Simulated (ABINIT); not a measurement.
Au: band structure with r2SCAN

The system is Au.

```
Au
1.0
     0.00000    2.03500    2.03500
     2.03500    0.00000    2.03500
     2.03500    2.03500    0.00000
Au
1
Direct
  0.00000 0.00000 0.00000
```

```yaml
Program: ABINIT 10.8.3 (patched build)
Task: band structure
Functional: r2SCAN
Potentials_or_basis: HGH LDA
Cutoff: 517 eV
k_mesh: 11 × 11 × 11
Occupations: fermi-dirac, width 0.05 eV
Spin: no spin polarisation
```

```yaml
Pressure: -64.4 GPa
Band_gap_on_the_k_mesh: none (metal or under the smearing width)
Valence_electrons_inside_the_program's_atomic_spheres: Au 0.20 (radii [1.0584] Å)
```

Levels at the corners of the path, in eV from the Fermi level:
| point | band 1 | band 2 | band 3 | band 4 |
| --- | --- | --- | --- | --- |
| Γ | -8.08 | 19.77 | 20.83 | 20.83 |
| X | 4.91 | 7.70 | 15.94 | 17.03 |
| W | 8.85 | 8.85 | 9.98 | 11.33 |
| K | 7.01 | 7.83 | 9.28 | 17.75 |
| Γ | -8.08 | 19.77 | 20.83 | 20.83 |
| L | 1.12 | 3.51 | 19.53 | 20.15 |
| U | 7.01 | 7.83 | 9.28 | 17.75 |
| W | 8.85 | 8.85 | 9.98 | 11.33 |
| L | 1.12 | 3.51 | 19.53 | 20.15 |
| K | 7.01 | 7.83 | 9.28 | 17.75 |

It took 23 s on 1 thread of Arm Neoverse V2, on a shared host, peak memory 0.11 GiB.

Caveat: the pressure on the cell as given is tens of GPa; the potentials were made for another functional, which shifts forces and pressure; spin-orbit coupling is left out, which moves the levels of the heavy elements; HGH potentials are hard and often keep d shells in the core, so these values are rough.
